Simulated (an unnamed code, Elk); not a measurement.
Ta: Fourier components of the all-electron density

```yaml
crystal:
  lattice:
    - [-1.65128, 1.65128, 1.65128]
    - [1.65128, -1.65128, 1.65128]
    - [1.65128, 1.65128, -1.65128]
  atoms:
    - { symbol: Ta, position: [0.00000, 0.00000, 0.00000] }
```

The cell is COD entry 1541266, as deposited and not checked against the literature; nothing was relaxed.

Spin–orbit coupling is left out, though it moves levels of the heavy atoms by tenths of an eV or more.

Method: DFT, PBE, all-electron APW+lo, Dirac cores, scalar-relativistic bands (Elk 11.2.3 with local patches).

Numerical set-up: a Γ-centred 12×12×12 k mesh, Fermi–Dirac smearing of 0.0544 eV, R·Kmax = 8 on the mean sphere radius, lmax = 10, no spin polarisation; the unnamed code's LAPW agrees with Elk's plain run of this crystal in finding no gap (where the two part, Elk's levels and gaps are left out).

|F| is in electrons for the cell listed above (1 atom), for atoms at rest (no thermal factor, no anomalous dispersion); h k l refer to that cell's reciprocal vectors, one member of each set of equal d and |F|.

| h k l | count | d (Å) | sin θ/λ (1/Å) | F modulus (e) |
| --- | --- | --- | --- | --- |
| 1 0 0 | 12 | 2.3353 | 0.214 | ? |
| 1 -1 1 | 6 | 1.6513 | 0.303 | ? |
| 1 -2 0 | 24 | 1.3483 | 0.371 | 50.23 |
| 0 2 0 | 12 | 1.1676 | 0.428 | 46.80 |
| 2 -1 1 | 24 | 1.0444 | 0.479 | ? |
| 1 1 1 | 8 | 0.9534 | 0.524 | 41.70 |
| 0 2 -3 | 48 | 0.8826 | 0.566 | 39.68 |
| 2 -2 -2 | 6 | 0.8256 | 0.606 | 37.90 |
| 0 0 3 | 12 | 0.7784 | 0.642 | 36.39 |
| 2 2 -3 | 24 | 0.7784 | 0.642 | 36.37 |
| 1 -1 3 | 24 | 0.7385 | 0.677 | 35.00 |
| 1 -4 2 | 24 | 0.7041 | 0.710 | 33.77 |

(1) Fill in the row 1 -1 1.

(2) Fill in the row 2 -1 1.

(3) Fill in the row 1 0 0.

(4) What is F(000)?

Answers

(1) |F| = 54.49 e.

(2) |F| = 43.97 e.

(3) |F| = 60.46 e.

(4) The number of electrons in the cell, 73.

Wall-clock: unnamed code, 27 s, on one thread (processor not recorded). The unnamed code was a development build.
